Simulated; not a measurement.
# Structures of Cu₂Se: which is lowest?

Plane-wave DFT with scalar-relativistic PAW potentials, cutoff 420 eV, Γ-centred meshes chosen by cell and gap, Gaussian smearing with energies taken to zero width. Every cell was relaxed (cell and atoms) in a run of its own, within the symmetry of its start. Functional: PBE.

Relaxed structures (starts from databases or built by putting these elements on another compound's sites):
A. Pn-3m, 6 atoms in the computed cell, a = 5.235 Å; sites (symmetry × multiplicity) Cu .-3m × 4, Se -43m × 2; start: built
B. Fm-3m, 3 atoms in the computed cell, a = 5.834 Å; sites (symmetry × multiplicity) Cu -43m × 8, Se m-3m × 4; start: database
C. F-43m, 3 atoms in the computed cell, a = 5.803 Å; sites (symmetry × multiplicity) Cu -43m × 4 + -43m × 4, Se -43m × 4; start: database

Rank them by energy. Could pressure change the order?

| structure | group | E − E(lowest) (meV/atom) | V (Å³/atom) | gap on mesh (eV) |
| --- | --- | --- | --- | --- |
| B | Fm-3m | 0.0 | 16.54 | 0.00 |
| C | F-43m | 18.4 | 16.28 | 0.00 |
| A | Pn-3m | 52 | 23.92 | 1.52 |

B is lowest, 18 meV/atom under C. The two lowest differ in volume by under 3 %, too little for a first-order estimate of what pressure does to that pair (other pairs aren't weighed here); with rigid cells even 3 % in favour of the higher one would need about 6 GPa. Other structures may lie lower than all of these, and vibrations aren't counted.

Time and hardware: 3 timed runs behind this (PBE cell relaxation; inputs of 3 to 6 atoms) took 10 s to 2.1 min of wall time each, on 1 to 2 threads of Arm Neoverse V2 or Intel Xeon at 2.7 GHz. Launch command of the longest: `dft run input.yaml --threads 1 --pin off --max-ram 2560MiB --backend cpu --events-out ev --progress --plain --runs-dir out`. The hosts were shared, so the times are rough. The program was a development build.
